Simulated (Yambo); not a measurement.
# CdS (Hawleyite) (F-43m) in Yambo: further runs

Runs on CdS (Hawleyite). Level: PBE. Tasks: optical spectrum, optical spectrum by the Bethe-Salpeter equation.

Program: Yambo 5.3.0. These are calculated values, not measurements. Logs are shortened: lines on timing, memory, paths and dates and some standing lists are left out, and cuts for length are marked.

## 1. The crystal as given

The structure is cubic, space group F-43m (No. 216). Conventional cell: a = 5.833 Å, b = 5.833 Å, c = 5.833 Å, α = 90.00°, β = 90.00°, γ = 90.00°. Cd (site symmetry -43m) is surrounded by 4 S at 2.53 Å. Around S (site symmetry -43m) lie 4 Cd at 2.53 Å.

## 2. Optical spectrum, PBE

optics1.in reads:

```
optics
chi
Chimod= "HARTREE"
% BndsRnXd
 1 | 38 |
%
NGsBlkXd= 3 Ry
% LongDrXd
 1 | 0 | 0 |
%
% QpntsRXd
 1 | 1 |
%
% EnRngeXd
 0 | 20 | eV
%
% DmRngeXd
 0.1 | 0.1 | eV
%
ETStpsXd= 200
```

scf.in reads:

```
&CONTROL
  calculation = 'scf'
  prefix = 'pwscf'
  outdir = './tmp'
  pseudo_dir = './pseudo'
/
&SYSTEM
  ibrav = 0
  nat = 2
  ntyp = 2
  ecutwfc = 102
  nbnd = 20
  occupations = 'smearing'
  smearing = 'fd'
  degauss = 0.00367493
  force_symmorphic = .true.
/
&ELECTRONS
  conv_thr = 4d-10
  electron_maxstep = 120
  mixing_beta = 0.5
/
ATOMIC_SPECIES
Cd   112.4140 Cd.upf
S     32.0600 S.upf
CELL_PARAMETERS angstrom
   0.0000000000    2.9165000000    2.9165000000
   2.9165000000    0.0000000000    2.9165000000
   2.9165000000    2.9165000000    0.0000000000
ATOMIC_POSITIONS crystal
Cd     0.0000000000    0.0000000000    0.0000000000
S      0.7500000000    0.7500000000    0.7500000000
K_POINTS automatic
10 10 10 0 0 0
```

nscf.in reads:

```
&CONTROL
  calculation = 'nscf'
  prefix = 'pwscf'
  outdir = './tmp'
  pseudo_dir = './pseudo'
/
&SYSTEM
  ibrav = 0
  nat = 2
  ntyp = 2
  ecutwfc = 102
  nbnd = 43
  occupations = 'fixed'
  force_symmorphic = .true.
/
&ELECTRONS
  conv_thr = 1d-08
  diago_full_acc = .true.
  diago_thr_init = 1d-06
/
ATOMIC_SPECIES
Cd   112.4140 Cd.upf
S     32.0600 S.upf
CELL_PARAMETERS angstrom
   0.0000000000    2.9165000000    2.9165000000
   2.9165000000    0.0000000000    2.9165000000
   2.9165000000    2.9165000000    0.0000000000
ATOMIC_POSITIONS crystal
Cd     0.0000000000    0.0000000000    0.0000000000
S      0.7500000000    0.7500000000    0.7500000000
K_POINTS automatic
10 10 10 0 0 0
```

Potentials or basis: PseudoDojo 0.4.1 SR PBE standard.

Launch:

```
$ OMP_NUM_THREADS=1 pw.x -in scf.in > scf.out
$ OMP_NUM_THREADS=1 pw.x -in nscf.in > nscf.out
$ cd tmp/pwscf.save; p2y; mv SAVE ../..; cd ../..
$ OMP_NUM_THREADS=1 yambo
$ OMP_NUM_THREADS=1 yambo -F optics1.in -J optics1 -C optics1_out
```

Yambo's report:

```text
[... sections 02.01 to 02.04 as in the set-up run ...]

[... 5 lines left out ...]
  [X] Bosonic    Temperature                        :  0.000000  0.000000 [eV K]
  [X] Finite Temperature mode                       : no
  [X] El. density                                   :  0.52403E+24 [cm-3]
  [X] Fermi Level                                   :  6.979434 [eV]

  [X] === Gaps and Widths ===
  [X] Conduction Band Min                           :  1.145913 [eV]
  [X] Valence Band Max                              :  0.000000 [eV]
  [X] Filled Bands                                  :  13
  [X] Empty Bands                                   :   14   43
  [X] Direct Gap                                    :  1.145913 [eV]
  [X] Direct Gap localized at k                     :  1
  [X] Indirect Gap                                  :  1.145913 [eV]
  [X] Indirect Gap between kpts                     :  1  1
  [X] Last valence band width                       :  2.154199 [eV]
  [X] 1st conduction band width                     :  4.065075 [eV]

 [03] Transferred momenta grid and indexing
 ==========================================

 IBZ Q-points                                      :   47
 BZ  Q-points                                      :  1000

 K/Q-points units:
 rlu = crystal or reduced units; cc = cartesian coordinates; iku = interal k-units

 Q [ 1]         [rlu]:  0.000000  0.000000  0.000000
 Q [ 2]         [rlu]: -0.70319E-17 -0.93025E-19  0.10000
 Q [ 3]         [rlu]: -0.31351E-16 -0.35954E-17  0.20000
 Q [ 4]         [rlu]: -0.62455E-17 -0.62455E-17  0.30000
 Q [ 5]         [rlu]: -0.28128E-16 -0.37210E-18  0.40000
 Q [ 6]         [rlu]:  0.81362E-17  0.81362E-17 -0.50000
 Q [ 7]         [rlu]:  0.24855E-17  0.10000      0.10000
 Q [ 8]         [rlu]:  0.95230E-17  0.10000      0.20000
 Q [ 9]         [rlu]: -0.19178E-16  0.10000      0.30000
 Q [10]         [rlu]: -0.62455E-17  0.10000      0.40000
 Q [11]         [rlu]:  0.10337E-16  0.10000      0.50000
 Q [12]         [rlu]:  0.81362E-17  0.10000     -0.40000
 Q [13]         [rlu]: -0.30373E-17  0.10000     -0.30000
 Q [14]         [rlu]:  0.62455E-17  0.10000     -0.20000
 Q [15]         [rlu]: -0.19046E-16  0.10000     -0.10000
[... 30 lines left out ...]
 Q [46]         [rlu]:  0.200000  0.400000 -0.300000
 Q [47]         [rlu]:  0.200000 -0.500000 -0.300000

 [WARNING] [Xd] User bands 1-38 break level degeneracy

 [04] Dipoles
 ============

  [04.01] Setup: observables and procedures
  =========================================

  [WF-Oscillators/G space/Transverse up loader] Normalization (few states)  min/max  :  0.77579E-17   1.0000

  [WR./optics1//ndb.dipoles]------------------------------------------------------
   Brillouin Zone Q/K grids (IBZ/BZ)                :    47  1000    47  1000
   RL vectors                                       :   7239 [WF]
   Fragmentation                                    : yes
   Electronic Temperature                           :  0.000000 [K]
   Bosonic    Temperature                           :  0.000000 [K]
   DIP band range                                   :    1   38
   DIP band range limits                            :  13  14
   DIP e/h energy range                             : -1.000000 -1.000000 [eV]
   RL vectors in the sum                            :   7239
   [r,Vnl] included                                 : yes
   Bands ordered                                    : yes
   Direct v evaluation                              : no
   Approach used                                    : G-space v
   Dipoles computed                                 : R V P [G-space]
   Wavefunctions                                    : Perdew, Burke & Ernzerhof(X)+Perdew, Burke & Ernzerhof(C)

  [WARNING] [r,Vnl^pseudo] included in position and velocity dipoles.

  [WARNING] In case H contains other non local terms, these are neglected

 [05] Optics
 ===========

 [X-CG] R(p) Tot o/o(of R):    11674   325000      100
```

o-optics1.eps_q1_inv_rpa_dyson:

```text
# Absorption @ Q(1):   1.00000000      0.00000000      0.00000000    [q->0 direction]
#
# [ X ] Hartree size                              :   51
# [GEN] GF Energies                               : Perdew, Burke & Ernzerhof(X)+Perdew, Burke & Ernzerhof(C)
# [GEN] Green`s Function                          : T-ordered
#
# [GEN] Gauge                                     : Length
# [GEN] [r,Vnl] included                          : yes
#
#    E[1] [eV]          Im(eps)            Re(eps)            Im(eps_o)          Re(eps_o)
#
        0.000000           0.121888           5.908893           0.134246           6.516047
        0.100503           0.122770           5.913904           0.135128           6.521190
        0.201005           0.125517           5.929175           0.137872           6.536855
        0.301508           0.130461           5.955468           0.142807           6.563794
        0.402010           0.138280           5.994220           0.150600           6.603428
        0.502513           0.150256           6.047856           0.162515           6.658151
[... 192 lines left out ...]
        19.89950           0.595708           0.586257           0.624973           0.436066
        20.00000           0.630105           0.575259           0.618401           0.357910
#
```

It took 2.5 min on 1 thread of Intel Xeon 6975P-C (Granite Rapids), shared host; peak memory 0.83 GiB.

What came out:

```
Band gap on the k mesh, mean-field level                              : 1.15 eV, direct
Absorption peak                                                       : 6.03 eV
Electronic dielectric constant along the field                        : 5.91
Electronic dielectric constant along the field, independent particles : 6.52
```

Dielectric function (along the field direction of the input):
```csv
energy (eV),real part,imaginary part
0.30,5.96,0.13
0.80,6.36,0.26
1.31,5.66,0.68
1.81,7.28,2.75
2.31,5.97,1.28
2.81,6.47,2.84
3.32,6.54,3.18
3.82,6.83,5.68
4.32,3.65,5.49
4.82,5.11,2.96
5.33,3.77,4.25
5.83,3.37,6.38
6.33,0.37,5.74
6.83,1.13,3.66
7.34,1.52,4.74
7.84,-0.15,5.09
8.34,-0.57,4.75
8.84,-1.54,3.13
9.35,-0.93,2.15
9.85,-0.67,1.62
10.35,-0.36,1.56
10.85,-0.03,1.54
11.36,0.14,1.36
11.86,-0.21,1.40
12.36,0.08,1.22
12.86,-0.02,1.16
13.37,0.10,0.95
13.87,0.26,0.93
14.37,0.25,1.12
14.87,0.05,0.80
15.38,0.14,0.63
15.88,0.28,0.61
16.38,0.39,0.53
16.88,0.43,0.56
17.39,0.45,0.62
17.89,0.46,0.52
18.39,0.47,0.56
18.89,0.62,0.48
19.40,0.60,0.52
20.00,0.58,0.63
```

Caveat: these spectra lack excitons. PBE gaps usually lie below the measured ones, often by a third to a half.

## 3. Optical spectrum, PBE

optics2.in reads:

```
optics
chi
tddft
Chimod= "ALDA"
% BndsRnXd
 1 | 38 |
%
NGsBlkXd= 3 Ry
% LongDrXd
 1 | 0 | 0 |
%
% QpntsRXd
 1 | 1 |
%
% EnRngeXd
 0 | 20 | eV
%
% DmRngeXd
 0.1 | 0.1 | eV
%
ETStpsXd= 200
FxcGRLc= 3 Ry
VXCRLvcs= 3 Ry
```

scf.in is that of step 2.

nscf.in is that of step 2.

Potentials or basis: PseudoDojo 0.4.1 SR PBE standard.

Launch:

```
$ OMP_NUM_THREADS=1 pw.x -in scf.in > scf.out
$ OMP_NUM_THREADS=1 pw.x -in nscf.in > nscf.out
$ cd tmp/pwscf.save; p2y; mv SAVE ../..; cd ../..
$ OMP_NUM_THREADS=1 yambo
$ OMP_NUM_THREADS=1 yambo -F optics2.in -J optics2 -C optics2_out
```

Yambo's report:

```text
[... sections 02.01 to 02.04 as in the set-up run ...]

[... 5 lines left out ...]
  [X] Bosonic    Temperature                        :  0.000000  0.000000 [eV K]
  [X] Finite Temperature mode                       : no
  [X] El. density                                   :  0.52403E+24 [cm-3]
  [X] Fermi Level                                   :  6.979434 [eV]

  [X] === Gaps and Widths ===
  [X] Conduction Band Min                           :  1.145913 [eV]
  [X] Valence Band Max                              :  0.000000 [eV]
  [X] Filled Bands                                  :  13
  [X] Empty Bands                                   :   14   43
  [X] Direct Gap                                    :  1.145913 [eV]
  [X] Direct Gap localized at k                     :  1
  [X] Indirect Gap                                  :  1.145913 [eV]
  [X] Indirect Gap between kpts                     :  1  1
  [X] Last valence band width                       :  2.154199 [eV]
  [X] 1st conduction band width                     :  4.065075 [eV]

 [03] Transferred momenta grid and indexing
 ==========================================

 IBZ Q-points                                      :   47
 BZ  Q-points                                      :  1000
[... 59 lines left out ...]

  [WF-Oscillators/G space/Transverse up loader] Normalization (few states)  min/max  :  0.77579E-17   1.0000

  [WR./optics2//ndb.dipoles]------------------------------------------------------
   Brillouin Zone Q/K grids (IBZ/BZ)                :    47  1000    47  1000
   RL vectors                                       :   7239 [WF]
   Fragmentation                                    : yes
   Electronic Temperature                           :  0.000000 [K]
   Bosonic    Temperature                           :  0.000000 [K]
   DIP band range                                   :    1   38
   DIP band range limits                            :  13  14
   DIP e/h energy range                             : -1.000000 -1.000000 [eV]
   RL vectors in the sum                            :   7239
   [r,Vnl] included                                 : yes
   Bands ordered                                    : yes
   Direct v evaluation                              : no
   Approach used                                    : G-space v
   Dipoles computed                                 : R V P [G-space]
   Wavefunctions                                    : Perdew, Burke & Ernzerhof(X)+Perdew, Burke & Ernzerhof(C)

  [WARNING] [r,Vnl^pseudo] included in position and velocity dipoles.

  [WARNING] In case H contains other non local terms, these are neglected

 [05] Optics
 ===========

 [xc] Functional : Perdew, Burke & Ernzerhof(X)+Perdew, Burke & Ernzerhof(C)
 [xc] LIBXC used to calculate xc functional
  PP Number of Atomic Species                      :  2
  NLCC RL compoments                               :   46367
 [X-CG] R(p) Tot o/o(of R):    11674   325000      100
```

o-optics2.eps_q1_inv_alda_dyson:

```text
# Absorption @ Q(1):   1.00000000      0.00000000      0.00000000    [q->0 direction]
#
# [ X ] Hartree size                              :   51
# [GEN] GF Energies                               : Perdew, Burke & Ernzerhof(X)+Perdew, Burke & Ernzerhof(C)
# [GEN] Green`s Function                          : T-ordered
#
# [GEN] Gauge                                     : Length
# [GEN] [r,Vnl] included                          : yes
#
#    E[1] [eV]          Im(eps)            Re(eps)            Im(eps_o)          Re(eps_o)
#
        0.000000           0.131397           6.173630           0.134246           6.516047
        0.100503           0.132321           6.178917           0.135128           6.521190
        0.201005           0.135200           6.195028           0.137872           6.536855
        0.301508           0.140376           6.222752           0.142807           6.563794
        0.402010           0.148552           6.263582           0.150600           6.603428
        0.502513           0.161056           6.320035           0.162515           6.658151
[... 192 lines left out ...]
        19.89950           0.623957           0.580004           0.624973           0.436066
        20.00000           0.668512           0.550493           0.618401           0.357910
#
```

Wall time 2.5 min (1 thread of Intel Xeon 6975P-C (Granite Rapids), shared host); peak memory 0.82 GiB.

Results:

* Band gap on the k mesh, mean-field level: 1.15 eV, direct
* Absorption peak: 6.03 eV
* Electronic dielectric constant along the field: 6.17
* Electronic dielectric constant along the field, independent particles: 6.52

Dielectric function (along the field direction of the input):
```csv
energy (eV),real part,imaginary part
0.30,6.22,0.14
0.80,6.64,0.27
1.31,5.95,0.71
1.81,7.63,2.93
2.31,6.30,1.38
2.81,6.80,3.12
3.32,6.87,3.50
3.82,6.88,6.46
4.32,3.48,5.78
4.82,5.37,3.24
5.33,3.81,4.51
5.83,3.15,6.63
6.33,0.25,5.75
6.83,1.20,3.78
7.34,1.38,5.05
7.84,-0.42,5.27
8.34,-0.89,4.74
8.84,-1.61,3.05
9.35,-0.97,2.14
9.85,-0.69,1.64
10.35,-0.40,1.59
10.85,-0.08,1.64
11.36,0.09,1.48
11.86,-0.34,1.43
12.36,-0.03,1.23
12.86,-0.12,1.07
13.37,0.07,0.93
13.87,0.23,0.89
14.37,0.18,1.15
14.87,0.02,0.77
15.38,0.13,0.61
15.88,0.26,0.59
16.38,0.39,0.54
16.88,0.41,0.56
17.39,0.43,0.60
17.89,0.44,0.52
18.39,0.45,0.53
18.89,0.63,0.47
19.40,0.60,0.53
20.00,0.55,0.67
```

Caveat: the LDA kernel is used on GGA states, which is inconsistent by a few percent; these spectra lack excitons. A k mesh can miss the band edges.

(Continued in part 2 of 3.)
